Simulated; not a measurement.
**The polar optical mode of GaP at -1 GPa, worked through**

The calculation used an electronic-structure code, DFT PBE, scalar-relativistic, plane waves, PAW. Cutoff 420 eV, 8×8×8 k-points (Γ-centred), fixed occupations. No spin polarisation. Phonons by linear response, acoustic sum rule imposed.

The cell, relaxed at -1 GPa:
Space group F-43m (No. 216). a = 5.531 Å, b = 5.531 Å, c = 5.531 Å, α = 90.00°, β = 90.00°, γ = 90.00°
```tsv
atom	site	symmetry	x	y	z
Ga	4a	-43m	0.0000	0.0000	0.0000
P	4c	-43m	0.2500	0.2500	0.2500
```

The run warned that the force constants aren't converged on this k mesh, so the frequencies and all that is formed from them are rough.

Linear response gives ν_TO = 339.1 cm⁻¹, Born charges ±2.219 e (positive on Ga) and ε∞ = 10.758. The primitive cell holds 42.290 Å³, and the masses are 69.723 and 30.974 amu.

Problem. Find ν_LO and the static dielectric constant.

Solution. The long-wave field adds a restoring force: ω_LO² − ω_TO² = Z*²e²/(ε_vac ε∞ μV). In these units ν_LO² − ν_TO² = 4.92064×10⁷ Z*²/(μ V ε∞) cm⁻², with μ = m₁m₂/(m₁ + m₂) = 21.446 amu: 24828 cm⁻². So ν_LO = √(339.1² + 24828) = 373.9 cm⁻¹, and the run gives 373.9. Lyddane–Sachs–Teller then gives ε0 = ε∞ (ν_LO/ν_TO)² = 13.08, against 13.08 in the run (it forms both from the same three quantities, so the match checks the arithmetic only). Between ν_TO and ν_LO the dielectric function is negative and an undamped crystal reflects fully: a reststrahlen band from 26.7 to 29.5 μm.

Problem. What do the Clausius–Mossotti polarisability and the Szigeti charge come to?

Solution. With the Lorentz local field, α = (3V/4π)(ε∞ − 1)/(ε∞ + 2) = 7.72 Å³ for the pair, and e_S = 3Z*/(ε∞ + 2) = 0.52 e. The Born charge includes the electrons' response to the dipole's own local field, and e_S takes that enhancement out. The Lorentz field assumes point-like polarisable ions, a poor picture once ε∞ is this large, since the electron clouds then overlap or are shared, so both numbers are formal here.

Problem. How strongly does a slow electron couple to the LO mode?

Solution. For one isotropic parabolic band, Fröhlich's constant is α_F = (1/ε∞ − 1/ε0) √(m* Ry/ħω_LO), with Ry = 13.606 eV, ħω_LO = 46.4 meV and m* in free-electron masses: α_F = 0.0165 × 17.13 × √m* = 0.28 √m*. The band mass isn't part of this run; for m* = 0.1, 0.3 and 1 it gives 0.09, 0.15, 0.28. In weak coupling the polaron lies α_F ħω_LO below the band edge (7 meV at m* = 0.3) with a mass m*(1 + α_F/6); past α_F of about 5 or 6 that expansion fails. A semilocal functional's ε∞ tends to be too large, which taken alone lowers α_F.

Cost: 1 run of about 0.87 core-minutes, on Arm Neoverse V2 (shared hosts).

The lattice adds only modestly to the screening, taking the dielectric constant from 10.758 to roughly 13.08. GaP is a largely covalent, sp³-bonded semiconductor whose valence electrons polarise easily, and they screen the field set up by the polar mode. The Born charge of 2.219 e doesn't contradict this picture: it measures the charge that flows as the bonds are stretched, not a static ionic charge. The same strong electronic screening keeps the Fröhlich coupling weak for ordinary band masses.

Both optical frequencies lie below the measured ambient values. The tension accounts for part of this, since stretched bonds are softer, and PBE's tendency to underbind probably adds to it, though an error from the force constants can't be separated out here. The polaron estimate is only indicative for real electrons in GaP, because the conduction-band minimum lies near X, where the mass is strongly anisotropic and the band is not simply parabolic.
